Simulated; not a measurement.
**SnS: energy along a strain**

SnS, Fm-3m, a = 5.800 Å (as given, not relaxed at this level: -1.8 GPa). This isn't the usual stable structure of the compound. The program: PBEsol, PAW, 420 eV, Γ-centred 8×8×8 mesh on 2 atoms, Gaussian smearing 0.05 eV; no spin polarisation. Cell vectors (Å): 0.000 2.900 2.900; 2.900 0.000 2.900; 2.900 2.900 0.000. The cell is strained by x per cent times the pattern (0 1 0 0 0 0) in the order xx yy zz yz xz xy (engineering shears), with fractional coordinates held. y is the free energy over the start, V0 = 24.389 Å³/atom.

| x (%) | y (meV/atom) |
| --- | --- |
| -4.00 | 8.40 |
| -3.00 | 2.20 |
| -2.00 | -1.06 |
| -1.00 | ? |
| 0.00 | 0.00 |
| 1.00 | 3.74 |
| 2.00 | 9.28 |
| 3.00 | 16.38 |
| 3.50 | 20.46 |
| 4.00 | 24.85 |

Q: Fit y = c1 x + c2 x² + c3 x³ to the other rows, get the stiffness along the pattern, and predict the missing energy.

A: Least squares on the rows shown. y = 2.7580 x + 1.0368 x² − 0.043898 x³. The clamped-ion stiffness p·C·p = 2 × 10.37 eV × 160.2 / 24.389 Å³ = 136 GPa, which is C22 in these axes (C11 of the cubic crystal) (second derivative at the start, which stands under stress). At x = -1.00 the fit asked for gives -1.68 meV/atom. The run gave -1.69 meV/atom, so the fit is 0.01 meV/atom too high, within the rms miss on the fitted rows (0.03 meV/atom).

Cost: 10 runs of about 0.83 core-minutes in all, on Intel Xeon Processor @ 2.50GHz (Skylake/Cascade Lake) (shared hosts).